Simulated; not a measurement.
# V2O5: further runs on the relaxed cell

An exercise on one series of results from a longer session: the logs are not shown, and one member is left open.

Computed with an electronic-structure code (DFT PBE+D3(BJ), scalar-relativistic, plane waves, PAW, unless a step's input says otherwise).

### The system as given

The structure is orthorhombic, space group Pmmn (No. 59). The conventional cell has a = 3.545 Å, b = 11.595 Å, c = 4.401 Å, α = 90.00°, β = 90.00°, γ = 90.00°. V (site symmetry m) is surrounded by 5 O at 1.58 to 2.05 Å. O (site symmetry m) is surrounded by 1 V at 1.58 Å. O (site symmetry m) has 3 V at 1.88 to 2.05 Å as nearest neighbours. O (site symmetry mm2) is surrounded by 2 V at 1.78 Å.

Structure file:

```
CELL_PARAMETERS angstrom
3.54516 0.00000 0.00000
0.00000 11.59530 0.00000
0.00000 0.00000 4.40087
ATOMIC_POSITIONS crystal
V 0.00000 0.85214 0.11270
V 0.00000 0.14786 0.11270
V 0.50000 0.35214 0.88730
V 0.50000 0.64786 0.88730
O 0.00000 0.85521 0.47257
O 0.00000 0.14479 0.47257
O 0.50000 0.35521 0.52743
O 0.50000 0.64479 0.52743
O 0.00000 0.68117 0.99610
O 0.00000 0.31883 0.99610
O 0.50000 0.18117 0.00390
O 0.50000 0.81883 0.00390
O 0.00000 0.00000 0.00340
O 0.50000 0.50000 0.99660
```

It is the result of an earlier relaxation at this level (volume 12.92 Å³/atom; gap on the mesh: 1.85 eV).

Set-up of the first run:

Input file input.yaml:

```yaml
crystal:
  lattice:
    - [3.5093508743, 0.0, 0.0]
    - [0.0, 11.4781640884, 0.0]
    - [0.0, 0.0, 4.3564142646]
  atoms:
    - { symbol: V, position: [0.0, 0.8521427291, 0.1126953087] }
    - { symbol: V, position: [0.0, 0.1478572709, 0.1126953087] }
    - { symbol: V, position: [0.5, 0.3521427291, 0.8873046913] }
    - { symbol: V, position: [0.5, 0.6478572709, 0.8873046913] }
    - { symbol: O, position: [0.0, 0.8552117809, 0.4725732939] }
    - { symbol: O, position: [0.0, 0.1447882191, 0.4725732939] }
    - { symbol: O, position: [0.5, 0.3552117809, 0.5274267061] }
    - { symbol: O, position: [0.5, 0.6447882191, 0.5274267061] }
    - { symbol: O, position: [0.0, 0.681174484, 0.9961042335] }
    - { symbol: O, position: [0.0, 0.318825516, 0.9961042335] }
    - { symbol: O, position: [0.5, 0.181174484, 0.0038957665] }
    - { symbol: O, position: [0.5, 0.818825516, 0.0038957665] }
    - { symbol: O, position: [0.0, 0.0, 1.0034001978] }
    - { symbol: O, position: [0.5, 0.5, -0.0034001978] }
basis:
  ecutwfc: 420
kpoints:
  mp_grid: { grid: [8, 4, 6] }
hamiltonian:
  xc: pbe
  dispersion: d3bj
scf:
  occupations: { method: gaussian, width: 0.02 }
output:
  forces: true
  stress: true
  eigenvalues: true
relax:
  adjacent_minimum: "off"
  f_tol: 0.01
  max_steps: 30
  cell: { stress_tol: 0.1, fix: [volume] }
```

The run is started by

```bash
dft run input.yaml --threads 4 --pin off --max-ram 10240MiB --backend cpu --events-out ev --progress --plain --runs-dir out
```

Among the steps run: The cell scaled to 0.97 of its volume; Volume × 1.03; The cell scaled to 0.94 of its volume; Volume × 1.06; The cell scaled to 0.91 of its volume; Point at V/V0 = 1.10; The cell scaled to 0.88 of its volume.

One of the session's tables, all rows but one given; the rest of the session is left out.

It belongs to the step «Equation of state». 

```
volume (Å³/atom)  energy above the lowest point (meV/atom)  pressure (GPa)  gap on the mesh (eV)
          11.371                                      39.0            9.61                  1.33
          11.759                                      19.9            6.54                  1.52
          12.147                                       7.5            3.69                  1.64
          12.534                                       1.6            1.42                  1.75
          12.922                                       0.0            0.01                  1.85
          13.310                                         ?               ?                     ?
          13.697                                       3.7           -1.41                  2.00
          14.214                                       8.8           -1.77                  2.05
```

**Question.** Estimate the row for volume (Å³/atom) = 13.310.

Worked estimate for «energy above the lowest point (meV/atom)». A straight line through the neighbours (12.922, 0.0) and (13.697, 3.7) gives 0.0 + (3.7 − 0.0) × (13.310 − 12.922) / (13.697 − 12.922) = 1.9; a parabola fitted to 4 rows on both sides gives 1.1.

**Answer.** energy above the lowest point (meV/atom): 1.0; pressure (GPa): -0.85; gap on the mesh (eV): 1.94. In «energy above the lowest point (meV/atom)» the line misses by +0.9 and the parabola by +0.1.

Run times: 7 of the runs behind this (PBE+D3(BJ) fixed-volume relaxation; inputs of 14 atoms) needed 2.2 to 2.8 min of wall time each (median 2.4 min), on 4 threads of Arm Neoverse V1. The hosts were shared with other jobs. The program was a development build.
